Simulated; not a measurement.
The system is Ta2C.

```
Ta C
1.0
     3.10590    0.00000    0.00000
    -1.55295    2.68979    0.00000
     0.00000    0.00000    4.94640
Ta C
2 1
Cartesian
  1.5530 0.8966 3.6999
  0.0000 1.7932 1.2465
  0.0000 0.0000 0.0000
```

* Program: an electronic-structure code
* Task: single point
* Functional: PBE
* Potentials or basis: all-electron LAPW, scalar-relativistic
* Cutoff: 343 eV (chosen from the basis error)
* Basis error allowed: 0.001 eV/atom
* k mesh: 10 × 10 × 6
* Occupations: fermi-dirac, width 0.05 eV
* Spin: no spin polarisation

On this cell: pressure 4.0 GPa; largest force 0.198 eV/Å; band gap on the k mesh none (metal or under the smearing width).

The same run follows on a disturbed copy (atoms moved at random, drawn with an rms of 0.05 Å):

```
CELL_PARAMETERS angstrom
3.10590 0.00000 0.00000
-1.55295 2.68979 0.00000
0.00000 0.00000 4.94640
ATOMIC_POSITIONS crystal
Ta 0.67865 0.34142 0.75177
Ta 0.32986 0.66621 0.25917
C 0.01100 0.99955 0.00600
```

**Question.** What does the disturbed cell give?

**Answer.** The energy (extrapolated to zero smearing) moves by +3.8 meV/atom; pressure 3.6 GPa; largest force 0.549 eV/Å; band gap on the k mesh none (metal or under the smearing width).

Forces in eV/Å, atoms in the order of the input:
```
Ta   0.067 -0.224  0.067
Ta   0.430  0.000 -0.014
C   -0.498  0.224 -0.054
```

Stress tensor (GPa, compression positive):
```
4.03 0.03 0.98
0.03 3.91 0.58
0.98 0.58 2.90
```

Of two timed runs behind this (PBE single point; inputs of 3 atoms), the shorter took 39 s of wall time and the longer 6 min, on 2 threads of Arm Neoverse V1. Launch command: `dft run input.yaml --threads 2 --pin off --max-ram 6144MiB --backend cpu --events-out ev --progress --plain --runs-dir out`. The hosts were shared with other jobs. The program was a development build.
